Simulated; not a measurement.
Take a crystal in which Br has been replaced by F on all its sites, with the cell rescaled by a rough guess (in some cases also distorted within its space group) and nothing relaxed:

```
H F
1.0
     0.00000    2.19486    2.19486
     2.19486    0.00000    2.19486
     2.19486    2.19486    0.00000
H F
1 1
Direct
  0.00000 0.00000 0.00000
  0.50000 0.50000 0.50000
```

Computed with DFT PBE, scalar-relativistic, plane waves, PAW.

Settings: cutoff 420 eV, Γ-centred mesh 14×14×14 on the computed 2-atom cell, Gaussian smearing of 0.02 eV; no spin polarisation.

Problem. What pressure does the cell carry?

Solution. The pressure is -21.7 GPa (positive in compression), so the cell would contract.

Problem. Is it a metal on this mesh?

Solution. No: the gap is 0.54 eV, the least direct gap 0.54 eV.

Problem. What is its energy against the elements in their standard states?

Solution. +0.356 eV/atom at this unrelaxed geometry, with the elements in the same functional.

Time and hardware: 3 timed runs behind this (inputs of 2 atoms) took 1.6 to 4.1 s of wall time each, on one thread (processor not recorded). Of these: PBE single point, 1.6 s. The program was a development build.
